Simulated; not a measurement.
## Mo2N: a ladder of calculations

Cell of run 1: a structure deposited in the COD whose atoms were relaxed with PBE, the cell held.

Space group I4_1/amd:1 (No. 141); a = 4.2000, c = 8.0000 Å.

```
site  Wyckoff  site symmetry       x       y       z
  Mo       8e           2mm.  0.0000  0.0000  0.2610
   N       4a           -4m2  0.0000  0.0000  0.0000
```

One atom of each set is listed; the run and its k-mesh use a cell of 6 atoms with edges of 4.98, 4.98, 4.98 Å.

All runs are DFT with the program (plane waves and PAW, scalar-relativistic unless spin–orbit coupling is named, Γ-centred meshes, Fermi–Dirac smearing where given) in this cell.

Run 1: PBE, atoms relaxed; 420 eV, 16×16×16 k-points, smearing 0.05 eV.
Run 2: r2SCAN, at the relaxed atoms; 500 eV, 16×16×16 k-points, smearing 0.05 eV.
Run 3: PBE with spin–orbit coupling, at the relaxed atoms; 420 eV, 16×16×16 k-points, smearing 0.05 eV.
Run 4: LDA, at the relaxed atoms; 420 eV, 16×16×16 k-points, smearing 0.05 eV.
Run 5: PBEsol, at the relaxed atoms; 420 eV, 16×16×16 k-points, smearing 0.05 eV.

(1) What does each run give, and what moves the gradients most?

Results:

(1) 

```json
{"run": "1", "Mo V_zz (η)": "-4.57 (0.38)", "N V_zz (η)": "1.34 (0.00)"}
{"run": "2", "Mo V_zz (η)": "-4.15 (0.52)", "N V_zz (η)": "1.35 (0.00)"}
{"run": "3", "Mo V_zz (η)": "-4.59 (0.36)", "N V_zz (η)": "1.33 (0.00)"}
{"run": "4", "Mo V_zz (η)": "-4.70 (0.35)", "N V_zz (η)": "1.33 (0.00)"}
{"run": "5", "Mo V_zz (η)": "-4.71 (0.35)", "N V_zz (η)": "1.32 (0.00)"}
```

V_zz in 10²¹ V/m². Against run 1, the gradient tensors on these sites move by at most 0.43 in run 2 (Mo), 0.05 in run 3 (Mo), 0.13 in run 4 (Mo), 0.14 in run 5 (Mo). Taken one at a time, the functional (between the two that differ most) moves the tensors on these sites by up to 0.56 (largest principal value of the change, on Mo), spin–orbit coupling by 0.05 (Mo).

In runs 1, 2, 3, 4, 5 there is no gap above 0.1 eV, so the gradients can move by 10 % or more with the k-mesh. The cell isn't the equilibrium one in runs 1, 2, 3, 4 (calculated pressure 9, 7, 10, -5 GPa), and the entry's cell may itself be off.

Run times: 5 timed runs behind this (inputs of 6 atoms) took 42 s to 5.2 min of wall time each (median 80 s), on one thread of Intel Xeon 6975P-C (Granite Rapids). Launch command: `dft run input.yaml --threads 1 --pin off --max-ram 3072MiB --backend cpu --events-out ev --progress --plain --runs-dir out`. The hosts were shared with other jobs. The program was a development build.
